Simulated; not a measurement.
Input of a run:

Contents of input.yaml:

```yaml
crystal:
  lattice:
    - [0.0, 2.78915, 6.14825]
    - [2.75875, 0.0, 6.14825]
    - [2.75875, 2.78915, 0.0]
  atoms:
    - { symbol: Sr, position: [0.0, 0.0, 0.0] }
    - { symbol: As, position: [0.6388, 0.6388, 0.3612] }
    - { symbol: As, position: [0.3612, 0.3612, 0.6388] }
    - { symbol: Fe, position: [0.25, 0.25, 0.25], spin: 3.0, spin_axis: [1.732, 1.732, 1.732] }
    - { symbol: Fe, position: [0.75, 0.75, 0.75], spin: 3.0, spin_axis: [1.732, 1.732, 1.732] }
hamiltonian:
  xc: lda
  pseudopotentials: { kind: paw_fr }
magnetization:
  noncollinear: true
  spin_orbit: true
kpoints:
  mp_grid: { grid: [5, 5, 5] }
  band_path:
    path:
      - [[0.0, 0.0, 0.0], [0.5, 0.0, 0.5], [0.5, 0.0557540153, 0.5557540153], [0.0459093484, 0.5, 0.5459093484], [0.0, 0.5, 0.5], [0.0, 0.0, 0.0], [0.5, 0.5, 0.0], [0.9540906516, 0.5, 0.4540906516], [0.7769201093, 0.2769201093, 0.5], [0.5, 0.0557540153, 0.5557540153]]
      - [[0.5, 0.9442459847, 0.4442459847], [0.5, 0.5, 0.0]]
      - [[0.0, 0.5, 0.5], [0.2230798907, 0.7230798907, 0.5]]
      - [[0.7769201093, 0.2769201093, 0.5], [0.5, 0.0, 0.5]]
      - [[0.5, 0.5, 0.5], [0.0, 0.0, 0.0]]
    npoints: 14
scf:
  occupations: { method: fermi_dirac, width: 0.05 }
  n_extra_bands: 12
output:
  forces: true
  stress: true
  eigenvalues: true
  fatbands: true
  write_density: true
  write_potential: true
  elf: true
  volumetric_format: npy
```

Potentials or basis: built-in PAW.

Launch:

```sh
$ dft run input.yaml --threads 2 --pin off --max-ram 5632MiB --backend cpu --events-out ev --progress --plain --runs-dir out
```

**Question.** Estimate the pressure.

**Answer.** -12.2 GPa.

**Question.** Estimate the largest force.

**Answer.** 1.775 eV/Å.

**Question.** Estimate the absolute moment.

**Answer.** 1.01 μB per cell.

**Question.** What does it give for the band gap on the k mesh?

**Answer.** None (metal or under the smearing width).

Forces on the atoms (eV/Å):
```
Sr   0.000  0.000  0.000
As   0.000  0.000  1.775
As   0.000  0.000 -1.775
Fe   0.000  0.000  0.000
Fe   0.000  0.000  0.000
```

Caveat: the PAW data sets come from PBE, with cores solved anew for the run's functional, which leaves a small shift of forces and pressure; forces of over 1 eV/Å show positions far from the minimum, so gaps and moduli don't describe the material at rest; the thresholds are loose for stress.

The LDA band structure with spin-orbit coupling behind this (5 atoms in its input) needed 8 min of wall time on 2 threads of Intel Xeon 6975P-C (Granite Rapids), with a peak memory of 1.9 GiB. The host was shared, so the time is rough. The program was a development build.
